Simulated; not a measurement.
## Relaxing W2C

Level of theory: DFT PBE, scalar-relativistic, plane waves, PAW. Cutoff 420 eV, Γ-centred k mesh, Gaussian smearing, no spin polarisation in the final step.

A relaxed cell is given with its space group left out.

```
W C
1.0
     3.06111    0.00000    0.00000
    -1.53055    2.65100    0.00000
     0.00000    0.00000    4.67820
W C
2 1
Direct
  0.33333 0.66667 0.74638
  0.66667 0.33333 0.25362
  0.00000 0.00000 0.00000
```

Formation energies are uncorrected and refer to the elements' standard structures at the same level.

Question: What space group does it have?

Answer: P-3m1 (No. 164). Conventional cell: a = 3.061 Å, c = 4.678 Å. W has 3 C at 2.13 Å; around C lie 6 W at 2.13 Å.

Question: What is its formation energy per atom?

Answer: 0.04 eV/atom.

Question: Is it a metal?

Answer: Yes, bands cross the Fermi level on the 18×18×10 mesh.

The final run used a 18×18×10 mesh on its 3-atom cell and 0.10 eV smearing. The k mesh leaves about 4 meV/atom of noise in metals. Spin–orbit coupling is left out.

Cost: 2 runs of about 1.4 core-minutes in all, on Arm Neoverse V2 (shared hosts).